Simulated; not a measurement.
# Hf (Fm-3m): notebook, part 2 of 2

### Step 4. Relaxation of cell and atoms, LDA, target pressure 30 GPa, at which the enthalpy is minimised

Contents of input.yaml:

```yaml
crystal:
  lattice:
    - [0.0, 2.22, 2.22]
    - [2.22, 0.0, 2.22]
    - [2.22, 2.22, 0.0]
  atoms:
    - { symbol: Hf, position: [0.0, 0.0, 0.0] }
hamiltonian:
  xc: lda
  pseudopotentials: { kind: paw }
kpoints:
  mp_grid: { grid: [10, 10, 10] }
scf:
  occupations: { method: fermi_dirac, width: 0.05 }
output:
  forces: true
  stress: true
  eigenvalues: true
relax:
  f_tol: 0.01
  max_steps: 40
  cell: { stress_tol: 0.05, p_target: 30.0 }
```

Potentials or basis: built-in PAW.

On the command line:

```sh
dft run input.yaml --threads 2 --pin off --max-ram 5632MiB --backend cpu --events-out ev --progress --plain --runs-dir out
```

The program printed:

```text
Warning: RAYON_NUM_THREADS=2 ignored (pool sized by the plan → 2); use --threads N
Engine: dft, aarch64-unknown-linux-gnu
Pseudopotentials: kind: paw
Pseudopotential: Hf, paw, valence charge 26, recommended cutoff 420 eV (normal), Hf.paw
Functional definition: SPW92
  exchange = slater_x
  correlation = pw_c
Crystal: 1 atoms, lattice volume = 21.882 Å³
Basis set: ecut = 420 eV, 411 PW (Γ)
Bands: 17, of which v1, the nominal top of the filled ones, is band 13 counted from 1 (12 counted from 0)
Symmetry: 48 space group operations
Space group: Fm-3m (ITA 225), of the structure as read, at distance tolerance 2.8e-5 Å
k-points: 47 of 1000
Non-local potential: Hf, projectors of the file, l = 0: 3, l = 1: 2, l = 2: 2, l = 3: 3
PAW form: soft (Blöchl's): semilocal exchange-correlation on the pseudo side does not see the compensation charge
PAW frozen core: Hf, regenerated for the run's functional, and the local potential with it (the file was generated under x = pbe(κ = 0.804, μ = 0.2195149727645171), c = pbe(β = 0.06672455060314922))
PAW one-centre angular grid: Hf, 590 points (default); XC on 64 Gauss nodes
Initial density: superposition of atomic densities (neutral atoms: chi_scale 0, normalization atom), corrected by the library's trained network
Initial wavefunctions: pseudopotential atomic-orbital guess
Functional: x = slater, c = lda
SCF iter   1: F=—  HF=-15476.781017 eV  |F-HF|=—  |Δ(HF+E_count)|=         —  Δρ=4.21e-3  dr2=1.85e-3  ethr=1.77e-3  ⟨swp⟩=5.1  Hψ=3403  notcnv=0
preconditioner: auto → none  [metal: Δε(μ)=0.087 eV  Ē_g=18.562 eV  σ=0.050 eV  W_gap=0.36  n_scr=8 (ndim 8)  ℏωp=38.9 eV  f_vac=0.000  D(μ)=1.22/eV (n_scr^D=14)  sad-step TF]
SCF iter   2: F=—  HF=-15476.780737 eV  |F-HF|=—  |Δ(HF+E_count)|=   2.80e-4  Δρ=2.61e-3  dr2=7.87e-4  ethr=7.13e-6  ⟨swp⟩=2.0  Hψ=1555  notcnv=0
[... 77 lines left out ...]
  E_nonlocal   = -1231.375775
  E_hartree    = 2113.217050
  E_xc         = -301.899888
  E_vxc        = -272.138457  (∫ρ·V_xc dr)
  E_paw        = -6688.851606  (= ΣΔE_a)
  E_vpaw       = 1407.211930  (= ΣTr[D̂ρ^β])
  E_aug_tail   = -0.000001  (compensation charges beyond the density's cutoff)
  E_ewald      = -5444.605600
  E_core_change = 2.457243  (= ΣΔE_core)
  E_smearing   = -0.011590  (= −TS)
  E_closure    = -0.000000  (closes the sum)
  Σ components = -15476.509982   (vs F -15476.509982, Δ=0.00e0)
--- Forces (eV/Å), atoms counted from 1 ---
  atom   1  Hf    -0.00000000     0.00000000     0.00000000
  max |Σ_I F_I| component: 3.33e-31 eV/Å
--- Stress (GPa, compression-positive) ---
       29.968669      -0.000000      -0.000000
       -0.000000      29.968669      -0.000000
       -0.000000      -0.000000      29.968669
  P = ⅓ Tr σ = 29.9687 GPa (299.687 kbar)
--- Band table (eV; the first three rows and the last of 47) ---
  k-point 0: bands = ["-35.4447", "-3.3063", "-3.3063", "-3.3063", "14.6008", "14.6726", "14.6726", "14.6726", "14.8219", "14.8219", "14.8219", "17.8647", "27.1631", "27.1631", "27.1631", "30.9753", "30.9753"]
  k-point 1: bands = ["-35.4260", "-3.5070", "-3.3297", "-3.3297", "14.6111", "14.6695", "14.6807", "14.6807", "14.8068", "14.8068", "14.8225", "18.3438", "26.7459", "27.3842", "27.3842", "30.7235", "30.7235"]
  k-point 2: bands = ["-35.3770", "-4.0074", "-3.3903", "-3.3903", "14.6301", "14.6720", "14.7005", "14.7005", "14.7717", "14.7717", "14.8239", "19.5574", "26.0275", "27.6933", "27.6933", "30.5908", "30.5908"]
  k-point 46: bands = ["-35.1810", "-4.6978", "-4.3647", "-4.0066", "14.6831", "14.6935", "14.6946", "14.7391", "14.7463", "14.7470", "14.7835", "22.9851", "24.4413", "26.5308", "29.3967", "34.9543", "37.8571"]
--- Relaxed structure (5 steps of the walk, 5 accepted, 1 SCFs on fresh bases) ---
  F+E_penalty+E_count = -15476.50998177 eV   max|allowed force component| = 0.000e0 eV/Å   (the final SCF, on the basis selected at the relaxed cell)
  cell:  # Å, volume = 17.2118 Å³
    - [-5.705423411052813e-34, 2.0492660928827924, 2.0492660928827924]
    - [2.0492660928827924, -3.8116766451549606e-33, 2.0492660928827924]
    - [2.0492660928827924, 2.0492660928827924, -1.6313152024067285e-33]
  atoms:
    - { symbol: Hf, position: [0.0, 0.0, 0.0] }
```

Wall time 3.8 s (2 threads of Arm Neoverse V2, shared host); peak memory 0.29 GiB.

What came out:

```
Free energy                                            : -15476.5100 eV
Relaxed volume                                         : 17.21 Å³/atom
Relaxed cell                                           : a = 2.898 Å, b = 2.898 Å, c = 2.898 Å, α = 60.00°, β = 60.00°, γ = 60.00°
Space group after relaxing (to 0.05 Å)                 : Fm-3m (No. 225)
Energy change on relaxing (the enthalpy is what falls) : +270.7 meV/atom
Ionic steps                                            : 6
Pressure after relaxing                                : 30.0 GPa
Band gap on the k mesh                                 : none (metal or under the smearing width)
```

Step by step:
| step | energy change (eV) | largest force (eV/Å) | volume (Å³) |
| --- | --- | --- | --- |
| 1 | 0.0000 | 0.0000 | 21.88 |
| 2 | 0.0550 | 0.0000 | 18.84 |
| 3 | 0.3440 | 0.0000 | 16.84 |
| 4 | 0.2622 | 0.0000 | 17.25 |
| 5 | 0.2700 | 0.0000 | 17.21 |
| 6 | 0.2707 | 0.0000 | 17.21 |

Final structure:
```
Hf
1.0
     0.00000    2.04927    2.04927
     2.04927    0.00000    2.04927
     2.04927    2.04927    0.00000
Hf
1
Direct
  0.00000 0.00000 0.00000
```

Levels at points of the mesh, in eV from the Fermi level:
```csv
k point,band 11,band 12,band 13,band 14,band 15,band 16
"(0.00, 0.00, 0.00)",-11.06,-8.02,1.28,1.28,1.28,5.09
"(0.00, 0.00, -0.50)",-11.06,-4.55,0.93,0.93,1.88,8.11
"(0.00, -0.50, -0.50)",-11.10,-4.61,-3.36,4.44,8.13,9.05
```

Caveat: the volume moved by over 15 %; the plane-wave basis is chosen anew once the cell has moved, so the energies of steps on either side of that aren't comparable; the PAW data sets come from PBE, with cores solved anew for the run's functional, which leaves a small shift of forces and pressure. The run has no spin-orbit coupling, so splittings on Hf are missing.

### Step 5. Summary

| cell | target pressure (GPa) | gap on the mesh (eV) | pressure (GPa) |
| --- | --- | --- | --- |
| relaxed to 10 GPa | 10 | none | 10.0 |
| relaxed to 20 GPa | 20 | none | 20.0 |
| relaxed to 30 GPa | 30 | none | 30.0 |

Alike in all rows: task relaxation of cell and atoms; level LDA; potentials or basis built-in PAW; no spin polarisation; k mesh 10 × 10 × 10; cutoff (eV) 420; smearing fermi-dirac 0.05 eV.

Caveats: the plane-wave basis is chosen anew once the cell has moved, so the energies of steps on either side of that aren't comparable; the PAW data sets come from PBE, with cores solved anew for the run's functional, which leaves a small shift of forces and pressure; the volume moved by over 15 % (some runs).

Absolute energies hang on the potentials; compare differences alone.
